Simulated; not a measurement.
## Ni₂Ge: how the free axis answers a strain

Ni₂Ge, P6_3/mmc, a = 4.028 Å, c = 5.101 Å. The structure is a Materials Project entry; whether it is the stable form wasn't checked. The program: PBE, PAW, 420 eV, Γ-centred 12×12×8 mesh on 6 atoms, Gaussian smearing 0.10 eV; no spin polarisation. Series: biaxial strain in the a-b plane, c and atoms relaxed; x is the strain in per cent. y is the change of c in per cent of 5.101 Å.

```
x (%) y (%)
 -3.0   2.67
 -2.0   1.67
 -1.0   0.78
  0.0   0.00
  1.0  -0.69
  2.0  -1.30
  3.0      ?
```

Q: Fit y = c1 x + c2 x² to the other rows, say what c1 measures, and predict the missing y.

A: Least squares on the rows shown. y = −0.7432 x + 0.04812 x². With no stress along c, c1 = −2C13/C33 = -0.743. At x = 3.0 the fit asked for gives -1.80 %. The run gave -1.84 %, so the fit is 0.04 % too high, 0.89 % of the span of the series, against an rms of 0.008 % on the fitted rows. The row lies outside the fitted range. With a term in x³ added, a fit to the same known rows predicts -1.84 %, so most of the miss is curvature that the known rows already hold.

Wall-clock times with 6 atoms in the input, where recorded: PBE single point, 22 s on one thread of Intel Xeon Platinum 8259CL (Skylake/Cascade Lake); PBE cell relaxation (6 runs), 2.7 to 3.5 min each on one thread of Arm Neoverse N1. Each time covers all that its run computed. The hosts were shared, so the times are rough. The program was a development build.
